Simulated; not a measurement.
## Zn₂SeS: input, output and frames of a trajectory

Theory: DFT PBE, scalar-relativistic, plane waves, PAW. Cutoff 420 eV, shifted (0.5, 0.5, 0.5 steps) 2×2×2 k-points, Fermi–Dirac smearing of 0.22 eV. The mesh is coarse. No spin polarisation.

16 atoms, starting at 1.10 times the perfect crystal's volume (space group P-4m2, the cell as given, not relaxed at this level); Langevin thermostat at 2600 K (friction 0.02 fs⁻¹), fixed cell; 36 steps of 3 fs. The run is short and not equilibrated.

Self-consistency was reached.

The run took 2.2 min on 4 threads of Intel(R) Xeon(R) 6975P-C (Granite Rapids), with other jobs on the host, peak memory 1.2 GiB.

Command:
```bash
dft run input.yaml --threads 4 --pin off --max-ram 5120MiB --backend cpu --events-out ev --progress --plain --runs-dir out
```

Input:
```yaml
crystal:
  lattice:
    - [4.0354792976, -4.0354792976, -5.7003696543]
    - [4.0354792976, 4.0354792976, 5.7003696543]
    - [-4.0354792976, -4.0354792976, 5.7003696543]
  atoms:
    - { symbol: Zn, position: [0.75, 0.631531815, 0.881531815] }
    - { symbol: Zn, position: [0.25, 0.631531815, 0.381531815] }
    - { symbol: Zn, position: [0.25, 0.131531815, 0.881531815] }
    - { symbol: Zn, position: [0.75, 0.131531815, 0.381531815] }
    - { symbol: Zn, position: [0.25, 0.118468185, 0.368468185] }
    - { symbol: Zn, position: [0.75, 0.118468185, 0.868468185] }
    - { symbol: Zn, position: [0.75, 0.618468185, 0.368468185] }
    - { symbol: Zn, position: [0.25, 0.618468185, 0.868468185] }
    - { symbol: Se, position: [0.5, 0.25, 0.75] }
    - { symbol: Se, position: [0.0, 0.25, 0.25] }
    - { symbol: Se, position: [0.0, 0.75, 0.75] }
    - { symbol: Se, position: [0.5, 0.75, 0.25] }
    - { symbol: S, position: [0.5, 0.25, 0.25] }
    - { symbol: S, position: [0.0, 0.25, 0.75] }
    - { symbol: S, position: [0.0, 0.75, 0.25] }
    - { symbol: S, position: [0.5, 0.75, 0.75] }
basis:
  ecutwfc: 420
kpoints:
  mp_grid: { grid: [2, 2, 2], shift: [0.5, 0.5, 0.5] }
hamiltonian:
  xc: pbe
scf:
  occupations: { method: fermi_dirac, width: 0.2241 }
  lower_state_search: "off"
  convergence: { dr2_threshold: 1.0e-07 }
output:
  forces: true
  stress: true
md:
  timestep: 3.0
  n_steps: 36
  ensemble: nvt_langevin
  temperature: 2600.0
  initial_velocities: maxwell_boltzmann
  seed: 16590
  friction: 0.02
```

Output (its end):
```
...
md step    36: t =   108.00 fs T =  2263.7 K  F+E_penalty+E_count = -52044.98016785 eV  E_kin = 4.681640 eV  P_inst = 0.6582 GPa (9 SCF iters)
SCF converged after 9 iterations
Free energy (F): -52044.980168 eV
Harris-Foulkes:  -52044.980168 eV  (|F-HF|=1.77e-8)
Internal energy: -52044.942621 eV  (E = F + TS)
E sigma→0 (E₀):  -52044.961395 eV
Entropy (-TS):   -0.037546 eV (-2.347 meV/atom)
Fermi energy:    6.443985 eV
--- Per-component energies (eV) ---
  E_band       = -1686.689645
  E_kinetic    = 1939.805903
  E_local      = -27235.226880  (includes V_loc(G=0)·N_el)
  E_nonlocal   = 2648.434870
  E_hartree    = 12218.408328
  E_xc         = -1895.126064
  E_vxc        = -1147.654178  (∫ρ·V_xc dr)
  E_paw        = -24675.057611  (= ΣΔE_a)
  E_vpaw       = -2328.860047  (= ΣTr[D̂ρ^β])
  E_aug_tail   = -0.005271  (compensation charges beyond the density's cutoff)
  E_ewald      = -15046.175897
  E_smearing   = -0.037546  (= −TS)
  E_closure    = -0.000000  (closes the sum)
  Σ components = -52044.980168   (vs F -52044.980168, Δ=0.00e0)
--- Forces (eV/Å), atoms counted from 1 ---
  atom   1  Zn    -0.06504944    -0.40478894    -2.27766439
  atom   2  Zn    -0.35396994    -2.07833960    -2.34941830
  atom   3  Zn     1.19581505     0.00281105     1.15796721
  atom   4  Zn     0.92372609     0.16764474     1.36580376
  atom   5  Zn     0.41639936     2.76654900    -1.22417735
  atom   6  Zn     0.03578101    -0.46426281     0.73554271
  atom   7  Zn    -0.41736510     0.01598516     0.42829491
  atom   8  Zn    -0.05029259    -0.36937834     0.27429346
  atom   9  Se    -0.13083286    -1.10116416     1.29594717
  atom  10  Se     1.60447872    -0.60946312    -0.43833423
  atom  11  Se    -0.95758528    -0.47102764    -1.11202379
  atom  12  Se    -1.96870556     0.12208890    -1.58626831
  atom  13  S      1.21022321     0.33172975    -0.18496745
  atom  14  S     -0.10091953    -0.69689123    -0.78157571
  atom  15  S     -0.49410459    -0.41664575     2.85609798
  atom  16  S     -0.84757202     3.20514974     1.84049986
  max |Σ_I F_I| component: 2.65e-5 eV/Å
--- Stress (GPa, compression-positive) ---
       -2.385947       0.575410       1.228015
        0.575409       2.081371      -0.560154
        1.228015      -0.560153      -1.760787
  P = ⅓ Tr σ = -0.6885 GPa (-6.885 kbar)
--- MD trajectory: 36 steps, t = 0.0 → 108.0 fs ---
  final state: T = 2263.7 K   F+E_penalty+E_count = -52044.98016785 eV   E_kin = 4.681640 eV
```

Frames along the run (Å, eV/Å; dE is the potential energy from the first frame):

```xyz
16
Lattice="4.035 -4.035 -5.700 4.035 4.035 5.700 -4.035 -4.035 5.700" Properties=species:S:1:pos:R:3:forces:R:3 pbc="T T T" time_fs=0.00 dE_eV=0.0000 T_K=2438
Zn    2.018   -4.035    4.350    0.000    0.000   -0.025
Zn    2.018    0.000    4.350    0.000    0.000   -0.025
Zn   -2.018   -4.035    4.350    0.000    0.000   -0.025
Zn    2.018   -4.035   -1.351    0.000    0.000   -0.025
Zn    0.000   -2.018    1.351    0.000    0.000    0.025
Zn    0.000   -6.053    1.351    0.000    0.000    0.025
Zn    4.035   -2.018    1.351    0.000    0.000    0.025
Zn    0.000   -2.018    7.051    0.000    0.000    0.025
Se    0.000   -4.035    2.850    0.000    0.000    0.000
Se    0.000    0.000    2.850    0.000    0.000    0.000
Se    0.000    0.000    8.551    0.000    0.000    0.000
Se    4.035    0.000    2.850    0.000    0.000    0.000
S     2.018   -2.018    0.000    0.000    0.000    0.000
S    -2.018   -2.018    5.700    0.000    0.000    0.000
S     2.018    2.018    5.700    0.000    0.000    0.000
S     2.018   -2.018    5.700    0.000    0.000    0.000
16
Lattice="4.035 -4.035 -5.700 4.035 4.035 5.700 -4.035 -4.035 5.700" Properties=species:S:1:pos:R:3:forces:R:3 pbc="T T T" time_fs=9.00 dE_eV=0.4026 T_K=2224
Zn    2.052   -4.062    4.281   -0.153    0.080    0.261
Zn    1.962    0.072    4.348    0.289   -0.721   -0.229
Zn   -2.047   -4.046    4.394    0.378    0.299   -0.201
Zn    1.993   -3.966   -1.365    0.156   -0.092    0.216
Zn    0.000   -2.011    1.429   -0.396   -0.141   -0.136
Zn   -0.054   -6.069    1.294    0.424    0.010    0.087
Zn    4.038   -1.986    1.371   -0.162   -0.442   -0.222
Zn    0.037   -2.067    7.125   -0.181    0.225   -0.380
Se    0.039   -4.060    2.801   -0.292   -0.039    0.332
Se    0.019   -0.010    2.853   -0.432    0.285   -0.028
Se    0.057   -0.034    8.587   -0.312    0.217   -0.341
Se    4.066   -0.039    2.805   -0.289    0.207    0.580
S     1.900   -1.880    0.076    0.667   -0.875   -0.273
S    -1.999   -2.030    5.657   -0.012    0.344    0.304
S     1.915    1.923    5.636    0.433    1.010    0.606
S     2.011   -1.967    5.751   -0.118   -0.366   -0.577
16
Lattice="4.035 -4.035 -5.700 4.035 4.035 5.700 -4.035 -4.035 5.700" Properties=species:S:1:pos:R:3:forces:R:3 pbc="T T T" time_fs=18.00 dE_eV=1.2441 T_K=1493
Zn    2.052   -4.107    4.206   -0.281    0.089    0.569
Zn    1.909    0.135    4.368    0.641   -1.597   -0.599
Zn   -2.060   -4.055    4.431    0.681    0.732   -0.411
Zn    1.992   -3.882   -1.379    0.152   -0.254    0.338
Zn   -0.012   -1.996    1.495   -0.445   -0.309   -0.148
Zn   -0.090   -6.091    1.242    1.031   -0.040    0.223
Zn    4.017   -1.999    1.377   -0.226   -0.534   -0.196
Zn    0.083   -2.084    7.166   -0.302    0.469   -0.611
Se    0.070   -4.114    2.755   -0.458    0.204    0.432
Se    0.031    0.002    2.882   -0.621    0.367   -0.254
Se    0.086   -0.049    8.664   -0.468    0.245   -0.907
Se    4.122   -0.047    2.753   -0.564    0.181    1.066
S     1.854   -1.755    0.133    0.814   -1.699   -0.110
S    -1.943   -2.024    5.589   -0.136    0.603    0.661
S     1.836    1.871    5.627    0.694    1.914    1.104
S     2.028   -1.950    5.799   -0.511   -0.371   -1.156
16
Lattice="4.035 -4.035 -5.700 4.035 4.035 5.700 -4.035 -4.035 5.700" Properties=species:S:1:pos:R:3:forces:R:3 pbc="T T T" time_fs=24.00 dE_eV=1.6581 T_K=1206
Zn    2.038   -4.128    4.164   -0.171    0.083    0.786
Zn    1.891    0.158    4.383    0.755   -1.491   -0.407
Zn   -2.060   -4.040    4.466    0.757    1.076   -0.660
Zn    1.983   -3.844   -1.380    0.219   -0.248    0.401
Zn   -0.019   -1.998    1.541   -0.411   -0.276   -0.186
Zn   -0.076   -6.104    1.222    0.938   -0.067    0.135
Zn    4.005   -2.009    1.380   -0.378   -0.494   -0.033
Zn    0.110   -2.089    7.169   -0.415    0.620   -0.563
Se    0.101   -4.145    2.739   -0.723    0.371    0.368
Se    0.032    0.011    2.910   -0.672    0.389   -0.427
Se    0.097   -0.055    8.710   -0.508    0.285   -1.148
Se    4.168   -0.040    2.735   -0.800    0.113    1.179
S     1.832   -1.674    0.159    0.809   -2.233    0.229
S    -1.916   -1.987    5.570   -0.201    0.552    0.753
S     1.782    1.901    5.653    0.983    1.687    0.816
S     2.007   -1.912    5.819   -0.182   -0.366   -1.243
16
Lattice="4.035 -4.035 -5.700 4.035 4.035 5.700 -4.035 -4.035 5.700" Properties=species:S:1:pos:R:3:forces:R:3 pbc="T T T" time_fs=33.00 dE_eV=1.9992 T_K=1418
Zn    2.048   -4.155    4.129   -0.140    0.056    0.991
Zn    1.880    0.175    4.423    0.718   -1.054   -0.096
Zn   -2.070   -3.972    4.471    0.884    0.261   -0.023
Zn    1.959   -3.824   -1.368    0.199   -0.130    0.381
Zn   -0.033   -2.020    1.597   -0.305   -0.099   -0.165
Zn   -0.036   -6.121    1.197    0.561   -0.070    0.022
Zn    4.004   -2.021    1.374   -0.762   -0.499    0.289
Zn    0.168   -2.085    7.187   -0.828    0.646   -0.323
Se    0.148   -4.181    2.735   -1.051    0.438    0.272
Se    0.021    0.015    2.968   -0.633    0.402   -0.766
Se    0.115   -0.072    8.743   -0.585    0.341   -1.243
Se    4.190   -0.040    2.694   -0.875    0.122    1.549
S     1.855   -1.677    0.256    0.604   -1.487   -0.551
S    -1.880   -1.936    5.525   -0.371    0.391    1.019
S     1.726    1.969    5.708    1.641    1.061    0.062
S     1.940   -1.841    5.858    0.946   -0.378   -1.421
16
Lattice="4.035 -4.035 -5.700 4.035 4.035 5.700 -4.035 -4.035 5.700" Properties=species:S:1:pos:R:3:forces:R:3 pbc="T T T" time_fs=42.00 dE_eV=2.4568 T_K=1384
Zn    2.090   -4.180    4.101   -0.372   -0.010    1.114
Zn    1.908    0.194    4.471    0.360   -0.753   -0.235
Zn   -2.083   -3.884    4.453    0.939   -0.742    0.176
Zn    1.917   -3.793   -1.322    0.252   -0.046    0.242
Zn   -0.027   -2.030    1.669   -0.260   -0.126   -0.168
Zn    0.016   -6.145    1.125    0.369   -0.012    0.270
Zn    3.982   -2.021    1.346   -0.921   -0.550    0.675
Zn    0.215   -2.030    7.181   -1.147    0.163    0.084
Se    0.184   -4.209    2.737   -1.213    0.275    0.196
Se   -0.013   -0.005    2.997   -0.246    0.698   -0.577
Se    0.126   -0.075    8.724   -0.397    0.382   -1.044
Se    4.230   -0.043    2.643   -0.893    0.500    1.763
S     1.896   -1.737    0.369    0.066   -0.767   -1.495
S    -1.845   -1.938    5.495   -0.462    0.725    1.315
S     1.692    2.026    5.764    2.296    0.649   -0.651
S     1.927   -1.784    5.872    1.630   -0.387   -1.665
16
Lattice="4.035 -4.035 -5.700 4.035 4.035 5.700 -4.035 -4.035 5.700" Properties=species:S:1:pos:R:3:forces:R:3 pbc="T T T" time_fs=51.00 dE_eV=2.7783 T_K=1463
Zn    2.101   -4.216    4.074   -0.138   -0.026    1.276
Zn    1.912    0.224    4.476    0.232   -0.352   -0.376
Zn   -2.088   -3.791    4.441    0.807   -1.362   -0.135
Zn    1.878   -3.755   -1.261    0.252   -0.049    0.101
Zn   -0.019   -2.035    1.747   -0.211   -0.218   -0.317
Zn    0.076   -6.170    1.075    0.088    0.144    0.385
Zn    3.946   -2.022    1.311   -0.910   -0.501    1.022
Zn    0.274   -1.963    7.186   -0.780   -0.499   -0.059
Se    0.206   -4.210    2.765   -1.518   -0.028   -0.059
Se   -0.057   -0.024    3.001   -0.019    1.105   -0.398
Se    0.139   -0.082    8.687   -0.318    0.593   -0.552
Se    4.244   -0.057    2.642   -0.864    0.969    1.597
S     1.900   -1.812    0.415   -0.412   -0.428   -1.837
S    -1.785   -1.935    5.499   -0.521    1.099    1.541
S     1.674    2.065    5.820    2.764    0.424   -1.216
S     1.956   -1.703    5.790    1.548   -0.870   -0.973
16
Lattice="4.035 -4.035 -5.700 4.035 4.035 5.700 -4.035 -4.035 5.700" Properties=species:S:1:pos:R:3:forces:R:3 pbc="T T T" time_fs=57.00 dE_eV=2.8334 T_K=1300
Zn    2.103   -4.244    4.072    0.210   -0.008    1.322
Zn    1.911    0.234    4.471    0.196   -0.006   -0.455
Zn   -2.080   -3.716    4.422    0.698   -1.739   -0.471
Zn    1.858   -3.724   -1.210    0.253   -0.141   -0.112
Zn   -0.022   -2.046    1.786   -0.078   -0.215   -0.525
Zn    0.093   -6.171    1.047    0.005    0.176    0.439
Zn    3.914   -2.035    1.300   -0.121   -0.393    0.992
Zn    0.306   -1.938    7.194   -0.478   -0.832   -0.325
Se    0.222   -4.211    2.787   -1.711   -0.164   -0.255
Se   -0.083   -0.036    2.999    0.131    1.319   -0.341
Se    0.162   -0.093    8.662   -0.429    0.799   -0.198
Se    4.251   -0.062    2.656   -0.855    1.031    1.410
S     1.929   -1.889    0.398   -1.042   -0.131   -1.728
S    -1.752   -1.916    5.490   -0.507    1.307    1.803
S     1.710    2.104    5.845    2.394    0.166   -1.097
S     1.977   -1.676    5.726    1.333   -1.170   -0.459
16
Lattice="4.035 -4.035 -5.700 4.035 4.035 5.700 -4.035 -4.035 5.700" Properties=species:S:1:pos:R:3:forces:R:3 pbc="T T T" time_fs=66.00 dE_eV=2.6862 T_K=1975
Zn    2.122   -4.255    4.101    0.381    0.146    1.088
Zn    1.898    0.262    4.466    0.162    0.052   -0.529
Zn   -2.064   -3.628    4.382    0.489   -2.480   -1.175
Zn    1.840   -3.669   -1.145    0.220   -1.076   -0.961
Zn   -0.051   -2.079    1.812    0.021   -0.013   -0.635
Zn    0.068   -6.129    1.022    0.123    0.049    0.473
Zn    3.857   -2.021    1.279    0.983   -0.179    0.747
Zn    0.330   -1.948    7.191   -0.137   -0.822   -0.561
Se    0.221   -4.233    2.818   -1.571   -0.156   -0.300
Se   -0.139   -0.040    3.010    0.428    1.225   -0.405
Se    0.194   -0.077    8.634   -0.605    0.708   -0.252
Se    4.234   -0.060    2.696   -0.850    0.902    1.074
S     1.929   -2.013    0.306   -1.283    0.878   -0.609
S    -1.742   -1.932    5.483   -0.328    2.124    2.445
S     1.818    2.161    5.844    1.249   -0.205   -0.451
S     2.028   -1.711    5.621    0.720   -1.154    0.049
16
Lattice="4.035 -4.035 -5.700 4.035 4.035 5.700 -4.035 -4.035 5.700" Properties=species:S:1:pos:R:3:forces:R:3 pbc="T T T" time_fs=75.00 dE_eV=2.5602 T_K=2201
Zn    2.168   -4.258    4.183    0.272    0.585    0.339
Zn    1.892    0.299    4.472    0.103   -0.356   -0.648
Zn   -2.050   -3.562    4.332    0.909   -1.985   -0.856
Zn    1.833   -3.632   -1.126    0.268   -2.975   -2.415
Zn   -0.066   -2.134    1.837    0.078    0.362   -0.636
Zn    0.063   -6.120    1.006    0.092   -0.006    0.501
Zn    3.821   -1.999    1.270    0.708    0.064    0.401
Zn    0.351   -1.971    7.168    0.048   -0.489   -0.553
Se    0.206   -4.266    2.846   -1.029   -0.151   -0.045
Se   -0.209   -0.025    3.011    0.849    0.831   -0.492
Se    0.267   -0.010    8.603   -1.303    0.207   -0.782
Se    4.215   -0.012    2.778   -1.087    0.429    0.347
S     1.852   -2.086    0.170   -0.291    3.033    1.940
S    -1.780   -1.905    5.538   -0.209    1.640    2.219
S     1.926    2.188    5.816    0.383   -0.515    0.243
S     2.087   -1.828    5.482    0.209   -0.672    0.438
16
Lattice="4.035 -4.035 -5.700 4.035 4.035 5.700 -4.035 -4.035 5.700" Properties=species:S:1:pos:R:3:forces:R:3 pbc="T T T" time_fs=84.00 dE_eV=2.7677 T_K=2496
Zn    2.199   -4.259    4.269    0.153    1.197   -0.603
Zn    1.884    0.361    4.486   -0.010   -1.142   -1.058
Zn   -2.086   -3.524    4.303    1.685   -0.964    0.355
Zn    1.805   -3.636   -1.149    0.687   -3.095   -2.174
Zn   -0.093   -2.213    1.883    0.178    1.032   -0.663
Zn    0.078   -6.096    0.989   -0.039   -0.109    0.542
Zn    3.817   -1.956    1.255    0.155    0.129    0.169
Zn    0.389   -1.984    7.145    0.048   -0.253   -0.381
Se    0.155   -4.301    2.879   -0.565   -0.322    0.214
Se   -0.255    0.016    3.019    1.107    0.276   -0.587
Se    0.317    0.079    8.589   -2.181   -0.424   -1.638
Se    4.195    0.036    2.853   -1.449    0.134   -0.349
S     1.728   -2.079    0.108    0.394    3.432    2.707
S    -1.789   -1.852    5.613   -0.175    0.660    1.417
S     1.965    2.201    5.751   -0.008   -0.808    1.333
S     2.125   -2.006    5.387    0.021    0.257    0.716
16
Lattice="4.035 -4.035 -5.700 4.035 4.035 5.700 -4.035 -4.035 5.700" Properties=species:S:1:pos:R:3:forces:R:3 pbc="T T T" time_fs=90.00 dE_eV=3.0510 T_K=2471
Zn    2.214   -4.257    4.348    0.119    1.630   -1.471
Zn    1.885    0.388    4.515   -0.139   -1.668   -1.598
Zn   -2.113   -3.508    4.292    2.046   -0.429    1.051
Zn    1.788   -3.648   -1.173    0.916   -2.037   -1.151
Zn   -0.092   -2.288    1.916    0.225    1.742   -0.801
Zn    0.094   -6.080    0.983   -0.200   -0.216    0.636
Zn    3.836   -1.913    1.250   -0.090    0.138    0.122
Zn    0.386   -1.964    7.117    0.044   -0.278   -0.207
Se    0.107   -4.327    2.891   -0.322   -0.631    0.584
Se   -0.268    0.053    3.032    1.189   -0.119   -0.584
Se    0.313    0.141    8.577   -2.427   -0.681   -1.985
Se    4.168    0.061    2.899   -1.599    0.127   -0.811
S     1.649   -2.041    0.118    0.748    2.511    2.039
S    -1.811   -1.804    5.682   -0.026    0.038    0.715
S     2.005    2.196    5.698   -0.275   -1.030    2.427
S     2.171   -2.114    5.343   -0.209    0.903    1.033
16
Lattice="4.035 -4.035 -5.700 4.035 4.035 5.700 -4.035 -4.035 5.700" Properties=species:S:1:pos:R:3:forces:R:3 pbc="T T T" time_fs=99.00 dE_eV=3.6095 T_K=1691
Zn    2.227   -4.234    4.442    0.080    1.325   -2.334
Zn    1.893    0.424    4.554   -0.295   -1.913   -2.050
Zn   -2.149   -3.493    4.260    2.138   -0.073    1.528
Zn    1.793   -3.680   -1.202    1.051   -0.531    0.360
Zn   -0.091   -2.379    1.955    0.318    2.613   -1.112
Zn    0.101   -6.057    1.000   -0.326   -0.379    0.727
Zn    3.874   -1.844    1.228   -0.305    0.107    0.244
Zn    0.384   -1.925    7.079    0.009   -0.380    0.020
Se    0.055   -4.353    2.922   -0.204   -1.131    1.058
Se   -0.282    0.115    3.043    1.325   -0.474   -0.436
Se    0.266    0.184    8.554   -2.243   -0.721   -2.049
Se    4.134    0.100    2.979   -1.778    0.125   -1.368
S     1.594   -1.975    0.200    1.109    1.045    0.756
S    -1.828   -1.777    5.782    0.174   -0.341   -0.100
S     2.073    2.207    5.699   -0.516   -1.374    3.165
S     2.256   -2.213    5.289   -0.539    2.104    1.591
16
Lattice="4.035 -4.035 -5.700 4.035 4.035 5.700 -4.035 -4.035 5.700" Properties=species:S:1:pos:R:3:forces:R:3 pbc="T T T" time_fs=108.00 dE_eV=3.8112 T_K=2264
Zn    2.240   -4.183    4.505   -0.065   -0.405   -2.278
Zn    1.865    0.463    4.567   -0.354   -2.078   -2.349
Zn   -2.148   -3.484    4.232    1.196    0.003    1.158
Zn    1.816   -3.686   -1.221    0.924    0.168    1.366
Zn   -0.107   -2.411    1.993    0.416    2.767   -1.224
Zn    0.076   -6.027    1.047    0.036   -0.464    0.736
Zn    3.896   -1.775    1.210   -0.417    0.016    0.428
Zn    0.400   -1.899    7.021   -0.050   -0.369    0.274
Se   -0.012   -4.370    2.971   -0.131   -1.101    1.296
Se   -0.299    0.160    3.072    1.604   -0.609   -0.438
Se    0.153    0.199    8.504   -0.958   -0.471   -1.112
Se    4.139    0.139    3.022   -1.969    0.122   -1.586
S     1.579   -1.903    0.330    1.210    0.332   -0.185
S    -1.811   -1.712    5.899   -0.101   -0.697   -0.782
S     2.107    2.182    5.747   -0.494   -0.417    2.856
S     2.338   -2.252    5.298   -0.848    3.205    1.840
```